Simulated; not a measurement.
Crystal: V3Pt.

```
Pt V
1.0
     3.91800    0.00000    0.00000
     0.00000    3.91800    0.00000
     0.00000    0.00000    3.91800
Pt V
1 3
Direct
  0.00000 0.00000 0.00000
  0.50000 0.50000 0.00000
  0.50000 0.00000 0.50000
  0.00000 0.50000 0.50000
```

- Program: an electronic-structure code
- Task: single point
- Functional: PBE
- Potentials or basis: built-in PAW
- Cutoff: 420 eV (not typed: the program's choice for these potentials)
- k mesh: 7 × 7 × 7
- Occupations: fermi-dirac, width 0.05 eV
- Spin: collinear spin, ferromagnetic start
- Starting moments: [0.0, 2.0, 2.0, 2.0] μB

On this cell: pressure -12.0 GPa; largest force zero by symmetry; net moment 1.09 μB per cell; site moments Pt +0.03; V +0.31 μB; band gap on the k mesh none (metal or under the smearing width).

The same run follows on a disturbed copy (atoms moved at random, drawn with an rms of 0.05 Å):

```
Pt V
1.0
     3.91800    0.00000    0.00000
     0.00000    3.91800    0.00000
     0.00000    0.00000    3.91800
Pt V
1 3
Direct
  0.98310 0.00430 0.01049
  0.50569 0.50410 0.99735
  0.51645 0.99152 0.49374
  0.99010 0.50179 0.49725
```

What does the disturbed cell give?

The energy (extrapolated to zero smearing) moves by +23.9 meV/atom; pressure -10.8 GPa; largest force 1.113 eV/Å; net moment 1.16 μB per cell; site moments Pt +0.03; V +0.34, +0.33, +0.30 μB; band gap on the k mesh none (metal or under the smearing width).

Forces on the atoms (eV/Å):
```
Pt   0.994  0.036 -0.500
V   -0.634 -0.113 -0.124
V   -0.827  0.140  0.344
V    0.467 -0.064  0.280
```

Stress tensor (GPa, compression positive):
```
-11.33   0.19  -0.33
  0.19 -10.53  -0.08
 -0.33  -0.08 -10.69
```

Of two timed runs behind this (PBE single point; inputs of 4 atoms), the shorter took 4.9 s of wall time and the longer 85 s, on 2 threads of Intel Xeon at 2.7 GHz. Launch command: `dft run input.yaml --threads 2 --pin off --max-ram 5120MiB --backend cpu --events-out ev --progress --plain --runs-dir out`. The hosts were shared with other jobs. The program was a development build.
